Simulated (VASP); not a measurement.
ScAl: relaxation of cell and atoms with PBE

Crystal: ScAl.

```xyz
2
Lattice="3.3703 0.0000 0.0000 0.0000 3.3703 0.0000 0.0000 0.0000 3.3703" Properties=species:S:1:pos:R:3 pbc="T T T"
Sc    1.6852    1.6852    1.6852
Al    0.0000    0.0000    0.0000
```

The cell comes from a database or a generator and needn't be the stable form of this composition.

* Program: VASP 6.6.1
* Task: relaxation of cell and atoms
* Functional: PBE
* Potentials or basis: VASP PAW PBE potentials, release 64 (Sc_sv, Al)
* Cutoff: 600 eV
* k mesh: 8 × 8 × 8
* Occupations: fermi-dirac, width 0.05 eV
* Spin: no spin polarisation
* Further INCAR settings: ALGO = Normal; EDIFF = 1e-07; IBRION = 2; EDIFFG = -0.02; NSW = 60; ISIF = 3

* Relaxed volume: 19.31 Å³/atom
* Relaxed cell: a = 3.380 Å, b = 3.380 Å, c = 3.380 Å, α = 90.00°, β = 90.00°, γ = 90.00°
* Space group after relaxing (to 0.05 Å): Pm-3m (No. 221)
* Energy gained by relaxing: 0.4 meV/atom
* Ionic steps: 3
* Pressure after relaxing: 0.0 GPa
* Band gap on the k mesh: none (metal or under the smearing width)

The path:
```csv
step,energy change (eV),largest force (eV/Å),pressure (GPa),volume (Å³)
1,0.0000,0.0000,0.70,38.28
2,-0.0006,0.0000,-0.24,38.75
3,-0.0007,0.0000,0.00,38.63
```

Final structure:
```cif
data_structure
_symmetry_space_group_name_H-M 'P 1'
_symmetry_Int_Tables_number 1
_cell_length_a 3.3803
_cell_length_b 3.3803
_cell_length_c 3.3803
_cell_angle_alpha 90.000
_cell_angle_beta 90.000
_cell_angle_gamma 90.000
_cell_volume 38.63
loop_
_atom_site_label
_atom_site_type_symbol
_atom_site_fract_x
_atom_site_fract_y
_atom_site_fract_z
_atom_site_occupancy
Sc1 Sc 0.50000 0.50000 0.50000 1
Al1 Al 0.00000 0.00000 0.00000 1
```

Levels at points of the mesh, in eV from the Fermi level:
| k point | band 5 | band 6 | band 7 | band 8 | band 9 | band 10 |
| --- | --- | --- | --- | --- | --- | --- |
| (0.00, 0.00, 0.00) | -8.45 | -0.66 | -0.66 | 2.68 | 2.68 | 2.68 |
| (0.50, 0.00, 0.00) | -5.70 | -4.54 | 0.27 | 0.77 | 0.77 | 2.90 |
| (0.50, 0.50, 0.00) | -4.71 | -1.88 | -1.88 | -0.83 | 1.52 | 1.52 |
| (0.50, 0.50, 0.50) | -2.54 | -2.54 | -2.54 | -0.53 | 2.87 | 2.87 |

Run time: 31 s on 1 thread of Intel(R) Xeon(R) Platinum 8488C (Sapphire Rapids), on a shared host, peak memory 0.17 GiB.
